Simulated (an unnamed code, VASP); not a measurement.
HfO2 in VASP and in the unnamed code

```xyz
6
Lattice="4.8805 0.0000 0.0000 0.0000 4.8805 0.0000 0.0000 0.0000 3.2379" Properties=species:S:1:pos:R:3 pbc="T T T"
Hf    2.4403    2.4403    0.0000
Hf    0.0000    0.0000    1.6189
O     3.3909    3.3909    1.6189
O     3.9299    0.9507    0.0000
O     0.9507    3.9299    0.0000
O     1.4896    1.4896    1.6189
```

Alike in both runs: functional PBE; k mesh 6 × 6 × 8; occupations gaussian, width 0.02 eV; no spin polarisation.

The unnamed code relaxed the structure, and its values are those at the end. VASP's run is a single point on that final structure, the one shown.

```csv
,VASP,unnamed code
version,VASP 6.6.1,unnamed code
potentials or method,"VASP PAW PBE potentials, release 64 (Hf_pv, O)","scalar-relativistic, plane waves, PAW"
plane-wave cutoff (eV),520,420
valence electrons in the cell,44,76
```

The unnamed code gave:

- gap on the k mesh at the Fermi level (eV): 3.90
- least direct gap on the mesh (eV): 3.90
- pressure (GPa): 0.0
- rms of the force components (eV/Å): 0.001

Q: What did VASP give for the same quantities?

A: gap on the k mesh at the Fermi level (eV): 3.84; least direct gap on the mesh (eV): 3.84; pressure (GPa): -2.8; rms of the force components (eV/Å): 0.022.

The two sets of potentials don't hold the same shells in valence.

Caveats: spin-orbit coupling is left out, which moves the levels of the heavy elements. A k mesh can miss the band edges.
